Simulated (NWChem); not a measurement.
Crystal: YSb.

```
CELL_PARAMETERS angstrom
0.00000 3.09500 3.09500
3.09500 0.00000 3.09500
3.09500 3.09500 0.00000
ATOMIC_POSITIONS crystal
Sb 0.00000 0.00000 0.00000
Y 0.50000 0.50000 0.50000
```

- Program: NWChem 7.3.0
- Task: single point
- Functional: PBE
- Potentials or basis: NWChem's TM library (Troullier-Martins)
- Cutoff: 816 eV
- Density cutoff: 1633 eV
- k mesh: 5 × 5 × 5
- Occupations: fermi-dirac, width 0.05 eV
- Spin: no spin polarisation

On this cell: pressure -3.4 GPa; largest force zero by symmetry.

The same run follows on a disturbed copy (atoms moved at random, drawn with an rms of 0.05 Å):

```xyz
2
Lattice="0.0000 3.0950 3.0950 3.0950 0.0000 3.0950 3.0950 3.0950 0.0000" Properties=species:S:1:pos:R:3 pbc="T T T"
Sb   -0.0120   -0.0317   -0.0139
Y     0.0144   -3.0646    0.0102
```

What changes?

The energy (extrapolated to zero smearing) moves by +7.1 meV/atom; pressure -3.3 GPa; largest force 0.393 eV/Å.

Forces on the atoms (eV/Å):
```
Sb   0.144  0.340  0.132
Y   -0.144 -0.340 -0.132
```

Stress tensor (GPa, compression positive):
```
-3.35 -0.03 -0.01
-0.03 -3.11 -0.03
-0.01 -0.03 -3.36
```

Caveats: potentials of this library can shift pressures by several GPa and gaps by up to half an eV, enough to turn an indirect gap into a direct one.

Run times: of two timed runs behind this (PBE single point), the shorter needed 20 min of wall time and the longer 24 min, on one thread of Intel Xeon Platinum 8259CL (Skylake/Cascade Lake). Launch command: `nwchem ysb.nw > ysb.out`. The hosts were shared with other jobs, which can slow a run.
